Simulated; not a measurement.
## InGaP2: do energies and stresses tell the same story?

Method: DFT PBE, scalar-relativistic, plane waves, PAW.

Plane waves to 420 eV, a k mesh through Γ of 12×12×12 on the computed 4-atom cell and Gaussian smearing (0.02 eV); no spin polarisation.

Relaxed cell: R3m, a = 4.053 Å, b = 4.053 Å, c = 19.936 Å, α = 90.00°, β = 90.00°, γ = 120.00°, 4 atoms in the primitive cell. Whether it is the stable form of this composition wasn't checked.

Energies at zero smearing and pressures from the stress tensor, at volumes with shape and atoms relaxed:
| V (Å³/atom) | E − E(first) (meV/atom) | P (GPa) |
| --- | --- | --- |
| 22.220 | 0.00 | 4.69 |
| 22.929 | -14.98 | 2.15 |
| 23.638 | -19.62 | 0.01 |
| 24.347 | -15.52 | -1.81 |
| 25.056 | -4.04 | -3.34 |

Question: Check P = −dE/dV between neighbouring volumes, and get the bulk modulus from the pressures alone.

Answer: With 1 eV/Å³ = 160.2 GPa:
```
middle V (Å³/atom)  −ΔE/ΔV (GPa) mean P (GPa)
            22.574         3.383         3.419
            23.284         1.049         1.079
            23.993        -0.926        -0.900
            24.702        -2.593        -2.572
```

The two differ by 0.04 GPa at most. The mean of two end pressures misses the average over a step by about ΔV² P″/12, up to 0.04 GPa here; with that taken off 0.00 GPa remains. Around V = 23.638 Å³/atom, the two neighbours give B = −V ΔP/ΔV = 23.638 × 3.96 / 1.418 = 66.0 GPa, against B0 = 65.6 GPa from the Birch–Murnaghan fit of the energies.

Wall times with 4 atoms in the input, where recorded: PBE cell relaxation, 58 s on 2 threads; PBE single point, 3 min on one thread; PBE fixed-volume relaxation (4 runs), 2.2 to 4 min each on one thread. They ran on various AMD EPYC, Arm Neoverse and Intel Xeon processors. The times give a sense of scale, and aren't a controlled comparison. The hosts were shared, so the times are rough. The program was a development build.
